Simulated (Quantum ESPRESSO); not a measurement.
**PdRh under changes of volume**

One of the cells (14.811 Å³/atom); the others are scaled copies at fixed shape and fractional positions:

```
Pd Rh
1.0
     1.37921    0.79629    4.49525
    -1.37921    0.79629    4.49525
     0.00000   -1.59258    4.49525
Pd Rh
1 1
Direct
  0.00000 0.00000 0.00000
  0.50000 0.50000 0.50000
```

The cell comes from a database or a generator and needn't be the stable form of this composition.

- Program: Quantum ESPRESSO 7.5
- Functional: r2SCAN
- Potentials or basis: SG15 PBE 1.2
- Cutoff: 952 eV
- Density cutoff: 3810 eV
- k mesh: 4 × 4 × 4
- Occupations: fermi-dirac, width 0.05 eV
- Spin: no spin polarisation

| volume (Å³/atom) | energy over the lowest point (meV/atom) | pressure (GPa) |
| --- | --- | --- |
| 13.922 | 0.32 | 2.7 |
| 14.218 | 0.00 | -2.4 |
| 14.515 | 8.57 | -6.8 |
| 14.811 | 24.93 | -10.8 |
| 15.107 | 48.05 | -14.2 |
| 15.403 | 77.10 | -17.2 |
| 15.699 | ? | ? |

Q: What does the run at 15.699 Å³/atom give?

A: Energy over the lowest point 111.33 meV/atom; pressure -19.8 GPa.

Worked out: A Birch-Murnaghan fit of order 3 (a polynomial in V^(-2/3)) to the other rows has its minimum at 14.08 Å³/atom with B0 = V·E''(V) = 243 GPa and B' = 5.3 at fixed shape and positions, which overstates the stiffness. It gives 111.32 meV/atom at 15.699 Å³/atom, against the run's 111.33, and -dE/dV = -19.8 GPa, against -19.8.

Energies are extrapolated to zero smearing.

Caveats: all runs use coarse meshes; the potentials were made for another functional, which shifts forces and pressure.

Cost: 7 timed runs behind this (r2SCAN single point; inputs of 2 atoms) needed 3.9 to 6.2 min of wall time each (median 5.8 min), on 2 MPI ranks of Intel Xeon Platinum 8375C (Ice Lake). Launch command: `OMP_NUM_THREADS=1 mpirun -n 2 pw.x -nk 2 -in pw.in > pw.out`. The hosts were shared, so the times are rough.
